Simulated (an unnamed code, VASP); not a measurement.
Two plane-wave programs on GaSe

File INCAR:

```
PREC = Accurate
ENCUT = 520
EDIFF = 1E-7
ISMEAR = 0
SIGMA = 0.02
LREAL = False
LASPH = True
NELM = 100
ALGO = Fast
ISIF = 2
LWAVE = False
LCHARG = False
GGA = PS
NBANDS = 27
```

Contents of KPOINTS:

```
Automatic mesh
0
Gamma
  9 9 9
```

File POSCAR:

```
GaSe
1.0
    1.8870902652      1.0895120726      8.7046986292
   -1.8870902652      1.0895120726      8.7046986292
    0.0000000000     -2.1790241452      8.7046986292
Ga Se
2 2
Direct
    0.9531865600      0.9531865600      0.9531865600
    0.0464604800      0.0464604800      0.0464604800
    0.2423276300      0.2423276300      0.2423276300
    0.4240253300      0.4240253300      0.4240253300
```

Input for the unnamed code:

```yaml
crystal:
  lattice:
    - [1.8870902652, 1.0895120726, 8.7046986292]
    - [-1.8870902652, 1.0895120726, 8.7046986292]
    - [0.0, -2.1790241452, 8.7046986292]
  atoms:
    - { symbol: Ga, position: [0.95318656, 0.95318656, 0.95318656] }
    - { symbol: Ga, position: [0.04646048, 0.04646048, 0.04646048] }
    - { symbol: Se, position: [0.24232763, 0.24232763, 0.24232763] }
    - { symbol: Se, position: [0.42402533, 0.42402533, 0.42402533] }
basis:
  ecutwfc: 420
kpoints:
  mp_grid: { grid: [9, 9, 9] }
hamiltonian:
  xc: pbesol
scf:
  occupations: { method: gaussian, width: 0.02 }
  convergence: { dr2_threshold: "0.01 eV" }
output:
  forces: true
  stress: true
  eigenvalues: true
```

Alike in both runs: task single point; functional PBEsol; k mesh 9 × 9 × 9; occupations gaussian, width 0.02 eV; no spin polarisation.

|  | VASP | unnamed code |
| --- | --- | --- |
| version | VASP 6.6.1 | unnamed code |
| potentials or method | VASP PAW PBE potentials, release 64 (Ga_d, Se) | scalar-relativistic, plane waves, PAW |
| plane-wave cutoff (eV) | 520 | 420 |
| valence electrons in the cell | 38 | 58 |

VASP gave:

| Quantity | Value |
| --- | --- |
| gap on the k mesh at the Fermi level (eV) | 1.29 |
| least direct gap on the mesh (eV) | 1.31 |
| pressure (GPa) | -0.5 |
| largest component of the traceless stress (GPa) | 0.41 |
| rms of the force components (eV/Å) | 0.040 |

Which values does the unnamed code return?

gap on the k mesh at the Fermi level (eV): 1.30; least direct gap on the mesh (eV): 1.32; pressure (GPa): -0.6; largest component of the traceless stress (GPa): 0.44; rms of the force components (eV/Å): 0.027.

Atom by atom the forces differ by 0.013 eV/Å (rms over components). With one functional, cell and mesh, what is left measures potentials, basis and numerics. The two sets of potentials don't hold the same shells in valence. The unnamed code warned: «force_scf_threshold_loose».

Caveats: the PAW data sets were made with another functional, which shifts forces and pressure a little (VASP); an odd mesh through Γ misses points on the zone boundary, where band edges often lie.
